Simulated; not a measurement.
## MnPt: input and output of an SCF run

System: MnPt, an experimental structure (space group P4/mmm, primitive cell doubled); the cell holds 4 atoms. The computed pressure is over 10 GPa in size, so the cell is far from the computed equilibrium volume. Source: COD entry 1538050, which need not be the ambient phase.

Method: DFT, PBE, PAW, plane waves, scalar-relativistic.

Input:

```yaml
crystal:
  lattice:
    - [2.72589664, 0.0, 0.0]
    - [0.0, 5.45179328, 0.0]
    - [0.0, 0.0, 3.712]
  atoms:
    - { symbol: Mn, position: [0.0, 0.0, 0.0], spin: 4.5 }
    - { symbol: Mn, position: [0.0, 0.5, 0.0], spin: -4.5 }
    - { symbol: Pt, position: [0.5, 0.25, 0.5] }
    - { symbol: Pt, position: [0.5, 0.75, 0.5] }
  symmetry: { detect: false, time_reversal: true }
magnetization:
  spin_polarized: true
hamiltonian:
  xc: pbe
  pseudopotentials: { kind: paw }
basis:
  ecutwfc: 420
kpoints:
  mp_grid: { grid: [9, 5, 6] }
scf:
  occupations: { method: fermi_dirac, width: 0.1 }
  lower_state_search: "off"
output:
  forces: true
  stress: true
```

Output (shortened):

```
Pseudopotentials: kind: paw
Pseudopotential: Mn, paw, valence charge 15, recommended cutoff 420 eV (normal), Mn.paw
Pseudopotential: Pt, paw, valence charge 18, recommended cutoff 420 eV (normal), Pt.paw
Functional definition: PBE
Crystal: 4 atoms, lattice volume = 55.164 Å³
Basis set: ecut = 420 eV, 1083 PW (Γ), exchange–correlation on 40×80×50 points (8 copies of the dense FFT grid, shifted against one another)
Bands: 45, of which v1, the nominal top of the filled ones, is band 33 counted from 1 (32 counted from 0)
Symmetry: 1 space group operations
k-points: 136 of 270 (time reversal used)
Non-local potential: Mn, projectors of the file, l = 0: 3, l = 1: 2, l = 2: 3, l = 3: 1
Non-local potential: Pt, projectors of the file, l = 0: 3, l = 1: 2, l = 2: 2, l = 3: 1
Initial density: superposition of atomic densities (chi_scale 0.1, normalization cell)
Starting moments: Σ|m| = 9 μB on 2 of 4 sites
Initial wavefunctions: pseudopotential atomic-orbital guess
Functional: x = pbe(κ = 0.804, μ = 0.2195149727645171), c = pbe(β = 0.06672455060314922)
SCF iter   1: F=—  HF=-32848.283095 eV  |F-HF|=—  |Δ(HF+E_count)|=         —  Δρ=1.16e-1 (↑1.16e-1 ↓1.16e-1)  dr2=3.10e1  dr2_m=2.27e0  M=-0.000 μB ∫|m|=6.566 μB  β_m=0.30  ethr=3.10e-3  ⟨swp⟩=5.2  Hψ=39790  notcnv=0  defer=256
preconditioner: auto → Kerker (q_TF=auto, 2.811 Å⁻¹)  [metal: Δε(μ)=0.033 eV  Ē_g=8.858 eV  σ=0.100 eV  W_gap=0.08  n_scr=16 (ndim 8)  ℏωp=29.2 eV  f_vac=0.000  D(μ)=3.61/eV (n_scr^D=38)]
spin=Collinear: Kerker preconditioning applied to the charge; magnetization (m = ρ↑ − ρ↓) channel mixes plain (no charge-response kernel on spin).
SCF iter   2: F=—  HF=-32845.495189 eV  |F-HF|=—  |Δ(HF+E_count)|=    2.79e0  Δρ=5.34e-2 (↑5.34e-2 ↓5.34e-2)  dr2=1.57e0  dr2_m=9.41e-1  M=-0.000 μB ∫|m|=7.576 μB  β_m=0.30  ethr=3.10e-3  ⟨swp⟩=3.2  Hψ=23961  notcnv=0  defer=558
Mixer restart at iter 2: flushing history
spin-set hold released at iteration 2 (the charge has settled, or the pull on large starting moments outlasts its swing): the magnetisation degrees of freedom join the quasi-Newton model from the next iteration; the mixer history was flushed
SCF iter   3: F=—  HF=-32845.264079 eV  |F-HF|=—  |Δ(HF+E_count)|=   2.31e-1  Δρ=3.25e-2 (↑3.25e-2 ↓3.25e-2)  dr2=5.74e-1  dr2_m=3.85e-1  M=-0.000 μB ∫|m|=7.578 μB  β_m=0.49  ethr=2.38e-3  ⟨swp⟩=2.7  Hψ=17809  notcnv=0  defer=616
SCF iter   4: F=—  HF=-32845.244997 eV  |F-HF|=—  |Δ(HF+E_count)|=   1.91e-2  Δρ=1.37e-2 (↑1.37e-2 ↓1.37e-2)  dr2=1.66e-1  dr2_m=4.76e-2  M=-0.000 μB ∫|m|=7.561 μB  β_m=0.48  ethr=8.70e-4  ⟨swp⟩=2.4  Hψ=19302  notcnv=0  defer=616
SCF iter   5: F=—  HF=-32845.240650 eV  |F-HF|=—  |Δ(HF+E_count)|=   4.35e-3  Δρ=4.32e-3 (↑4.32e-3 ↓4.32e-3)  dr2=7.13e-3  dr2_m=5.98e-3  M=-0.000 μB ∫|m|=7.520 μB  β_m=0.69  ethr=2.52e-4  ⟨swp⟩=2.1  Hψ=17532  notcnv=0  defer=600
SCF iter   6: F=—  HF=-32845.243347 eV  |F-HF|=—  |Δ(HF+E_count)|=   2.70e-3  Δρ=6.93e-4 (↑6.93e-4 ↓6.89e-4)  dr2=1.13e-3  dr2_m=5.74e-5  M=0.000 μB ∫|m|=7.470 μB  β_m=0.85  ethr=1.08e-5  ⟨swp⟩=2.0  Hψ=19914  notcnv=0  defer=600
SCF iter   7: F=—  HF=-32845.243441 eV  |F-HF|=—  |Δ(HF+E_count)|=   9.35e-5  Δρ=3.73e-4 (↑3.71e-4 ↓3.73e-4)  dr2=4.40e-4  dr2_m=1.99e-6  M=-0.000 μB ∫|m|=7.468 μB  β_m=0.92  ethr=1.72e-6  ⟨swp⟩=1.0  Hψ=11640  notcnv=0  defer=600
SCF iter   8: F=—  HF=-32845.243389 eV  |F-HF|=—  |Δ(HF+E_count)|=   5.20e-5  Δρ=1.74e-4 (↑1.27e-4 ↓1.74e-4)  dr2=5.26e-5  dr2_m=1.11e-6  M=0.000 μB ∫|m|=7.468 μB  β_m=0.96  ethr=6.66e-7  ⟨swp⟩=1.6  Hψ=12320  notcnv=0  defer=600
SCF iter   9: F=—  HF=-32845.243369 eV  |F-HF|=—  |Δ(HF+E_count)|=   1.94e-5  Δρ=2.63e-4 (↑2.63e-4 ↓2.21e-4)  dr2=1.54e-4  dr2_m=1.22e-6  M=-0.000 μB ∫|m|=7.469 μB  β_m=0.96  ethr=7.96e-8  ⟨swp⟩=2.3  Hψ=16029  notcnv=0  defer=600
SCF iter  10: F=—  HF=-32845.243358 eV  |F-HF|=—  |Δ(HF+E_count)|=   1.15e-5  Δρ=3.37e-5 (↑3.37e-5 ↓2.59e-5)  dr2=2.25e-6  dr2_m=3.74e-8  M=-0.000 μB ∫|m|=7.469 μB  β_m=0.97  ethr=7.96e-8  ⟨swp⟩=1.5  Hψ=12703  notcnv=0  defer=600
SCF iter  11: F=—  HF=-32845.243358 eV  |F-HF|=—  |Δ(HF+E_count)|=   1.48e-7  Δρ=1.75e-5 (↑1.75e-5 ↓1.53e-5)  dr2=4.38e-7  dr2_m=2.16e-8  M=-0.000 μB ∫|m|=7.469 μB  β_m=0.99  ethr=3.41e-9  ⟨swp⟩=1.0  Hψ=11657  notcnv=0  defer=600
iter 12 met the thresholds in force, and the SCF goes on: an eigenvalue changes by 0.70 meV, over its tolerance of 0.50 meV (output.eigenvalues, Limitations)
SCF iter  12: F=-32845.243358 eV  HF=-32845.243358 eV  |F-HF|=1.92e-8  |Δ(HF+E_count)|=   5.16e-8  Δρ=2.97e-6 (↑2.65e-6 ↓2.97e-6)  dr2=2.22e-8  dr2_m=2.59e-10  M=0.000 μB ∫|m|=7.469 μB  β_m=0.92  ethr=1.52e-10  ⟨swp⟩=4.0  Hψ=38443  notcnv=0
SCF iter  13: F=-32845.243358 eV  HF=-32845.243358 eV  |F-HF|=3.69e-9  |Δ(HF+E_count)|=   1.30e-9  Δρ=1.27e-6 (↑1.27e-6 ↓1.27e-6)  dr2=4.09e-9  dr2_m=4.84e-11  M=0.000 μB ∫|m|=7.469 μB  ethr=3.36e-11  ⟨swp⟩=1.9  Hψ=28369  notcnv=0
SCF 1 converged in 13 iterations: F = -32845.243358 eV  dr2 = 4.09e-9
  greatest PAW one-centre occupation: 1.002 electrons in one spin orbital (limit 2), on the Mn atom at site 1 (counted from 0), in its partial waves of l = 1
SCF converged after 13 iterations
an eigenvalue changed by more than its tolerance at an iteration that met the thresholds in force, so the SCF went on 1 time: the last check found none over its tolerance
Magnetization: 0.0000 μB (33.0000 up, 33.0000 down)
Absolute magnetization: 7.4883 μB (∫|ρ↑−ρ↓|, with the PAW one-centre terms)
Spin contamination: 3.7409 ħ² per cell (⟨S²⟩ above its minimum at these occupations)
Per-site moments (μB) at R_I (Å): [(3.4809, 1.1037), (-3.4809, 1.1037), (9.6519e-8, 1.1037), (7.8164e-8, 1.1037)]
Free energy (F): -32845.243358 eV
Harris-Foulkes:  -32845.243358 eV  (|F-HF|=3.69e-9)
Internal energy: -32845.189332 eV  (E = F + TS)
E sigma→0 (E₀):  -32845.216345 eV
Entropy (-TS):   -0.054025 eV (-13.506 meV/atom)
Fermi energy:    20.992181 eV
--- Per-component energies (eV) ---
  E_band       = -653.983646
  E_kinetic    = 1885.545291
  E_local      = -6395.161222  (includes V_loc(G=0)·N_el)
  E_nonlocal   = 889.282023
  E_hartree    = 2523.889367
  E_xc         = -753.121407
  E_vxc        = -899.618886  (∫ρ·V_xc dr)
  E_paw        = -21512.972516  (= ΣΔE_a)
  E_vpaw       = -1181.812750  (= ΣTr[D̂ρ^β])
  E_aug_tail   = 0.000329  (compensation charges beyond the density's cutoff)
  E_ewald      = -9482.651199
  E_smearing   = -0.054025  (= −TS)
  E_closure    = 0.000000  (closes the sum)
  Σ components = -32845.243358   (vs F -32845.243358, Δ=0.00e0)
--- Forces (eV/Å), atoms counted from 1 ---
  atom   1  Mn     0.00000000     0.00000262     0.00000001
  atom   2  Mn     0.00000001    -0.00000275     0.00000000
  atom   3  Pt     0.00000000    -0.00000085     0.00000001
  atom   4  Pt    -0.00000000     0.00000097     0.00000000
  max |Σ_I F_I| component: 2.33e-8 eV/Å
--- Stress (GPa, compression-positive) ---
       16.429711      -0.000000      -0.000000
       -0.000000      12.676034      -0.000000
       -0.000000      -0.000000       8.614326
  P = ⅓ Tr σ = 12.5734 GPa (125.734 kbar)
```

Among 11 converged runs of this cell from various starts and settings, this end is the lowest found.

The run took 49 s on 2 threads of Arm Neoverse V1, with other jobs on the host, peak memory 0.69 GiB.
